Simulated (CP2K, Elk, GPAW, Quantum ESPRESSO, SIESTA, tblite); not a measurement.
Nb: bulk modulus by level of theory

It takes space group Im-3m (No. 229, cubic). Conventional cell: a = 3.328 Å, b = 3.328 Å, c = 3.328 Å, α = 90.00°, β = 90.00°, γ = 90.00°. Nb (site symmetry m-3m) is surrounded by 8 Nb at 2.88 Å.

```tsv
rung	level	program and potentials	cutoff (eV)	k mesh	smearing	core time	chip	bulk modulus (GPa)	miss	notes
tight binding or semi-empirical	GFN1-xTB	tblite, the method's own minimal valence basis	-	1 × 1 × 1	fermi-dirac 0.05	-	Arm Neoverse V2	116.5	-31.1 %	coarse mesh; Γ point of a 4 × 4 × 4 supercell
GGA + dispersion	PBE+D3(BJ)	Quantum ESPRESSO, PseudoDojo 0.4.1 SR PBE standard	1116	11 × 11 × 11	fermi-dirac 0.05	67 s	Arm Neoverse V1	179.1	+6.0 %	-
GGA + dispersion	PBE+D3(zero damping)	GPAW, GPAW PAW data sets (gpaw-data 1.2.1)	600	11 × 11 × 11	fermi-dirac 0.05	-	Arm Neoverse V1	182.0	+7.7 %	-
GGA	PBEsol	GPAW, PAW data sets generated for this functional	600	11 × 11 × 11	fermi-dirac 0.05	-	Arm Neoverse V1	(a)	?	-
GGA	PBE	Elk, all-electron APW+lo, large basis	-	11 × 11 × 11	fermi-dirac 0.05	-	Intel Xeon Platinum 8488C Sapphire Rapids	(b)	?	-
GGA	PBEsol	CP2K, POTENTIAL_UZH Nb GTH-PBE-q13; TZVP-MOLOPT-PBE-GTH basis	-	11 × 11 × 11	fermi-dirac 0.05	-	Arm Neoverse V2	177.6	+5.1 %	atomic basis; potentials made for PBE
GGA	PBE	CP2K, POTENTIAL_UZH Nb GTH-PBE-q13; TZVP-MOLOPT-PBE-GTH basis	-	11 × 11 × 11	fermi-dirac 0.05	-	Arm Neoverse V1	168.2	-0.5 %	atomic basis
GGA	PBE	SIESTA, files PseudoDojo sr-pbe-0.4.1-standard, DZP (energy shift 0.003 Ry; two zetas on semicore shells)	-	11 × 11 × 11	fermi-dirac 0.05	-	Intel Xeon Skylake/Cascade Lake	175.0	+3.6 %	atomic basis
```

Times are single runs on shared hosts, so they are rough; meshes, cutoffs and the tasks' sizes weigh on the time. Task: equation of state. All rows: no spin polarisation. Smearing widths are in eV. The cell comes from a database and isn't always the measured one. For a metal such meshes aren't converged. Meshes differ between rows, which moves values too. Meshes are those of the run's cell of 1 atom unless a note names another. Misses use the values as printed. Runs on faulty files, with rough fits or with known faults for this quantity aren't shown. No row holds spin-orbit coupling.

Measured: 169 GPa (arxiv:1910.08312). The runs are for a static lattice.

Problem. Estimate the values left out from the other rows.

Solution. (a) 181.4 GPa, miss +7.3 %; (b) 171.5 GPa, miss +1.5 %.

The version of Quantum ESPRESSO was 7.5.
